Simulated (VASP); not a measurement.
# GaP: convergence, bands with their orbital characters

GaP, F-43m (no. 216), 2 atoms in the cell. PBE, projected bands; PAW potentials Ga_d, P (PBE set). VASP 6.6.1.

Wanted: smallest gap over path and mesh within 0.01 eV; orbital make-up of the valence top within 0.02; orbital make-up of the conduction bottom within 0.02.

POSCAR:
```
GaP
1.0
    0.0000000000      2.7252500000      2.7252500000
    2.7252500000      0.0000000000      2.7252500000
    2.7252500000      2.7252500000      0.0000000000
Ga P
1 1
Direct
    0.0000000000      0.0000000000      0.0000000000
    0.7500000000      0.7500000000      0.7500000000
```

The series start from Cutoff ENCUT (eV): 500; k mesh: 7 × 7 × 7; PREC: Accurate; Solver at the extra k points: default. Each series keeps the choices made before it, and each single choice may use up half of a tolerance.

## Cutoff ENCUT (eV)

| Cutoff ENCUT (eV) | Smallest gap over path and mesh (eV) | Orbital make-up of the valence top, largest deviation | Orbital make-up of the conduction bottom, largest deviation |
|---|---|---|---|
| 300 | 1.592 | 0.001 | 0.000 |
| 400 | 1.590 | 0.001 | 0.000 |
| 500 | 1.590 | 0.000 | 0.000 |
| 700 (reference) | 1.590 | 0.000 | 0.000 |

Chosen: 300, the loosest value from which every tighter one stays within half of the tolerance.

## k mesh

| k mesh | Smallest gap over path and mesh (eV) | Orbital make-up of the valence top, largest deviation | Orbital make-up of the conduction bottom, largest deviation |
|---|---|---|---|
| 3 × 3 × 3 | 1.536 | 0.005 | 0.013 |
| 5 × 5 × 5 | 1.590 | 0.001 | 0.003 |
| 7 × 7 × 7 | 1.592 | 0.000 | 0.000 |
| 9 × 9 × 9 | 1.600 | 0.001 | 0.000 |
| 12 × 12 × 12 (reference) | 1.596 | 0.000 | 0.000 |

Chosen: 7 × 7 × 7.

## PREC

| PREC | Smallest gap over path and mesh (eV) | Orbital make-up of the valence top, largest deviation | Orbital make-up of the conduction bottom, largest deviation |
|---|---|---|---|
| Accurate | 1.592 | 0.000 | 0.000 |
| Normal | 1.592 | 0.001 | 0.000 |
| Single | 1.593 | 0.001 | 0.000 |

Chosen: Accurate.

## Solver at the extra k points

| Solver at the extra k points | Smallest gap over path and mesh (eV) | Orbital make-up of the valence top, largest deviation | Orbital make-up of the conduction bottom, largest deviation |
|---|---|---|---|
| default | 1.592 | 0.000 | 0.000 |
| KPOINTS_OPT_MODE 2 | 1.592 | 0.000 | 0.000 |
| KPOINTS_OPT_NKBATCH 4 | 1.592 | 0.000 | 0.000 |

Chosen: default.

## All choices together

| Input | Smallest gap over path and mesh (eV) | Orbital make-up of the valence top, largest deviation | Orbital make-up of the conduction bottom, largest deviation |
|---|---|---|---|
| program defaults, k points 0.5 per Å apart (naive) | 1.572 | 0.001 | 0.006 |
| chosen settings | 1.592 | 0.002 | 0.000 |
| reference settings throughout | 1.593 | 0.000 | 0.000 |

The tolerance is met.

The naive input against the chosen one: 4 × 4 × 4 k points instead of 7 × 7 × 7; PREC left to the program instead of Accurate; ENCUT left to the program instead of 300; EDIFF left to the program instead of 1e-6; ISMEAR left to the program instead of 0; SIGMA left to the program instead of 0.02; LASPH left to the program instead of yes.

## The input

INCAR:
```
SYSTEM = GaP
ALGO = Normal ; EDIFF = 1E-6
ENCUT = 300 ; GGA = PE
ISMEAR = 0 ; KPAR = 2
LASPH = .TRUE. ; LCHARG = .FALSE.
LORBIT = 11 ; LREAL = .FALSE.
LWAVE = .FALSE. ; NBANDS = 16
NELM = 120 ; PREC = Accurate
SIGMA = 0.02
```

KPOINTS:
```
Automatic mesh
0
Gamma
  7 7 7
  0 0 0
```

KPOINTS_OPT:
```
path GXWKGLUWLK,UX
10
line-mode
reciprocal
 0.0000000000  0.0000000000  0.0000000000  G
 0.5000000000  0.0000000000  0.5000000000  X

 0.5000000000  0.0000000000  0.5000000000  X
 0.5000000000  0.2500000000  0.7500000000  W

 0.5000000000  0.2500000000  0.7500000000  W
 0.3750000000  0.3750000000  0.7500000000  K

 0.3750000000  0.3750000000  0.7500000000  K
 0.0000000000  0.0000000000  0.0000000000  G

 0.0000000000  0.0000000000  0.0000000000  G
 0.5000000000  0.5000000000  0.5000000000  L

 0.5000000000  0.5000000000  0.5000000000  L
 0.6250000000  0.2500000000  0.6250000000  U

 0.6250000000  0.2500000000  0.6250000000  U
 0.5000000000  0.2500000000  0.7500000000  W

 0.5000000000  0.2500000000  0.7500000000  W
 0.5000000000  0.5000000000  0.5000000000  L

 0.5000000000  0.5000000000  0.5000000000  L
 0.3750000000  0.3750000000  0.7500000000  K

 0.6250000000  0.2500000000  0.6250000000  U
 0.5000000000  0.0000000000  0.5000000000  X
```

Commands:
```
cat potpaw_PBE.64/Ga_d/POTCAR potpaw_PBE.64/P/POTCAR > POTCAR
mpirun -np 2 vasp_std > vasp.out
```

The chosen input took VASP 6.6.1 5.2 s on 2 cores (Intel Xeon 6975P-C (Granite Rapids)), a shared host.
